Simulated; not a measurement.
Input and command of a calculation (plane waves; scalar-relativistic PAW potentials unless the input names others):

```yaml
crystal:
  lattice:
    - [0.0, 3.5029897954, 3.5029897954]
    - [3.5029897954, 0.0, 3.5029897954]
    - [3.5029897954, 3.5029897954, 0.0]
  atoms:
    - { symbol: K, position: [0.0, 0.0, 0.0] }
    - { symbol: I, position: [0.5, 0.5, 0.5] }
basis:
  ecutwfc: 420
kpoints:
  mp_grid: { grid: [0, 6, 6] }
hamiltonian:
  xc: pbesol
scf:
  occupations: { method: fixed }
  max_iter: 50
output:
  forces: true
  eigenvalues: true
  stress: true
relax:
  adjacent_minimum: "off"
  f_tol: 0.001
  max_steps: 60
  cell: { stress_tol: 0.02, p_target: 1.0 }
```

```bash
dft run input.yaml --threads 1 --pin off --max-ram 1228MiB --backend cpu --events-out ev --progress --plain --runs-dir out
```

**Question.** What is wrong with this input?

**Answer.** The program refuses it, because of a mesh with a zero (kpoints.mp_grid.grid: [6, 6, 6] → [0, 6, 6]). With the sound run's settings it is accepted.

Abridged log:
```
Error: invalid value for `kpoints.mp_grid.grid`: each dimension must be in 1..=255
```

Cost: 1 run of about 0.0065 core-minutes, on Intel Xeon Platinum 8259CL (Skylake/Cascade Lake) (shared hosts).